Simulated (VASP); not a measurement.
A run of VASP 6.6.1 is set up as follows.

Contents of INCAR:

```
SYSTEM = BaS3
PREC = Accurate ; ENCUT = 520
EDIFF = 1E-6 ; ISMEAR = 0
SIGMA = 0.1 ; LREAL = Auto
LASPH = .True. ; NELM = 100
ALGO = Fast ; ISIF = 2
LWAVE = .False. ; LCHARG = .False.
GGA = PS ; NBANDS = 70
ISYM = 0
```

The input KPOINTS:

```
Automatic mesh
0
Gamma
  2 2 2
  0.5 0.5 0.5
```

Contents of POSCAR:

```
BaS3
1.0
    0.0000000000      6.9519550500     -4.2160114900
    0.0000000000     -6.9519550500     -4.2160114900
   -6.9519550500      0.0000000000      4.2160114900
Ba S
4 12
Direct
    0.5000000000      0.0000000000      0.5000000000
    0.0000000000      0.5000000000      0.5000000000
    0.5000000000      0.5000000000      0.0000000000
    0.0000000000      0.0000000000      0.0000000000
    0.3345272900      0.5124064200      0.3221208700
    0.8345272900      0.0124064200      0.3221208700
    0.9875935800      0.6654727100      0.1778791300
    0.4875935800      0.1654727100      0.1778791300
    0.1442452000      0.1442452000      0.5000000000
    0.6442452000      0.6442452000      0.5000000000
    0.3557548000      0.8557548000      0.0000000000
    0.8557548000      0.3557548000      0.0000000000
    0.1902855500      0.0124064200      0.6778791300
    0.6902855500      0.5124064200      0.6778791300
    0.4875935800      0.8097144500      0.8221208700
    0.9875935800      0.3097144500      0.8221208700
```

Potentials or basis: VASP PAW PBE potentials, release 64 (Ba_sv, S).

The run is started by

```sh
$ cat potpaw_PBE.64/Ba_sv/POTCAR potpaw_PBE.64/S/POTCAR > POTCAR
$ mpirun -np 1 vasp_std > vasp.out
```

Question: Estimate the band gap on the k mesh.

Answer: 1.77 eV.

Question: What does it give for the largest force?

Answer: 0.144 eV/Å.

Forces on the atoms (eV/Å):
```
Ba   0.000  0.000  0.000
Ba   0.000  0.000  0.000
Ba   0.000  0.000  0.000
Ba   0.000  0.000  0.000
S    0.088 -0.088  0.073
S    0.088 -0.088  0.073
S   -0.088 -0.088 -0.073
S   -0.088 -0.088 -0.073
S    0.000  0.000 -0.128
S    0.000  0.000 -0.128
S    0.000  0.000  0.128
S    0.000  0.000  0.128
S   -0.088  0.088  0.073
S   -0.088  0.088  0.073
S    0.088  0.088 -0.073
S    0.088  0.088 -0.073
```

Caveat: the PAW data sets were made with another functional, which shifts forces and pressure a little; spin-orbit coupling is left out, which moves the levels of the heavy elements. A k mesh can miss the band edges.

Time and hardware: the PBEsol single point behind this (16 atoms in its input) took 2.1 min of wall time on one MPI rank of Intel Xeon 6975P-C (Granite Rapids). The host was shared with other jobs, which can slow a run.
